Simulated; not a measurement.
## AlPd₂: competing structures

Theory: DFT PBE, scalar-relativistic, plane waves, PAW. Settings: cutoff 420 eV, Γ-centred meshes spaced at most about 0.3 Å⁻¹, and about 0.25 Å⁻¹ or finer for metals (2π included), Gaussian smearing. No spin polarisation.

The zero of energy is the elements' standard structures at the same level; no fitted shifts are applied.

These are static total energies at zero pressure. The comparison covers the computed candidates alone.

Invented guesses and database cells were relaxed alike, and ends that match in structure were merged. ΔE counts from the first row. Coordination counts all near atoms (those within 1.25 times the shortest distance at each site; a plus sign parts nearer from farther groups). The ends were matched against large subsets of the Crystallography Open Database and the Materials Project, so a missing match doesn't prove that a structure is unreported.

```
#              reached from                type and space group  atoms  Å³/atom   coordination  ΔE (meV/atom)  gap on mesh (eV)       in databases
1  a Materials Project cell                       Pnma (No. 62)     12     14.7   Al 10, Pd 13              0              0.00  Materials Project
2        AlB2 type (P6/mmm)                    P6/mmm (No. 191)      3     15.6   Al 14, Pd 11            428              0.00           no match
3       VF2 type (P4_2/mnm)          rutile, P4_2/mnm (No. 136)      6     18.7   Al 6, Pd 3+1            646              0.00           no match
4        HoFe2 type (Fd-3m)  cubic Laves (C15), Fd-3m (No. 227)      6     16.6  Al 16, Pd 6+6            663              0.00           no match
```

The lowest: Space group Pnma (No. 62), orthorhombic, a = 5.476 Å, b = 4.102 Å, c = 7.863 Å. Al is surrounded by 7 Pd at 2.57–2.63 Å and 3 Pd at 2.89–2.92 Å; Pd on its first site has 3 Al at 2.57–2.63 Å, 8 Pd at 2.80–3.00 Å and 2 Al at 2.89 Å; Pd on its second site is surrounded by 4 Al at 2.57–2.59 Å, 8 Pd at 2.84–3.00 Å and 1 Al at 2.92 Å. Its energy over the elements is −0.82 eV/atom. It lies below the elements, which doesn't yet make it stable against other compounds or structures. Materials Project cells can be hypothetical, and an observed structure of this formula, if there is one, may be missing.

```
CELL_PARAMETERS angstrom
5.47582 0.00000 0.00000
0.00000 4.10197 0.00000
0.00000 0.00000 7.86328
ATOMIC_POSITIONS crystal
Al 0.80317 0.75000 0.89463
Al 0.19683 0.25000 0.10537
Al 0.30317 0.75000 0.60537
Al 0.69683 0.25000 0.39463
Pd 0.45861 0.75000 0.28865
Pd 0.54139 0.25000 0.71135
Pd 0.95861 0.75000 0.21135
Pd 0.04139 0.25000 0.78865
Pd 0.33417 0.75000 0.93351
Pd 0.66583 0.25000 0.06649
Pd 0.83417 0.75000 0.56649
Pd 0.16583 0.25000 0.43351
```

The second: Space group P6/mmm (No. 191), hexagonal, a = 4.438 Å, c = 2.737 Å. Al is surrounded by 2 Al at 2.74 Å and 12 Pd at 2.90 Å; Pd is surrounded by 3 Pd at 2.56 Å, 2 Pd at 2.74 Å and 6 Al at 2.90 Å. Counting all near atoms, the first has Al 10, Pd 13 and the second has Al 14, Pd 11. Cells relaxed within their symmetry can be saddle points.

```
Al Pd
1.0
     4.43811    0.00000    0.00000
    -2.21905    3.84351    0.00000
     0.00000    0.00000    2.73650
Al Pd
1 2
Direct
  0.00000 0.00000 0.00000
  0.66667 0.33333 0.50000
  0.33333 0.66667 0.50000
```

Some candidate types were left out of the draw beforehand, so a known form may be missing.
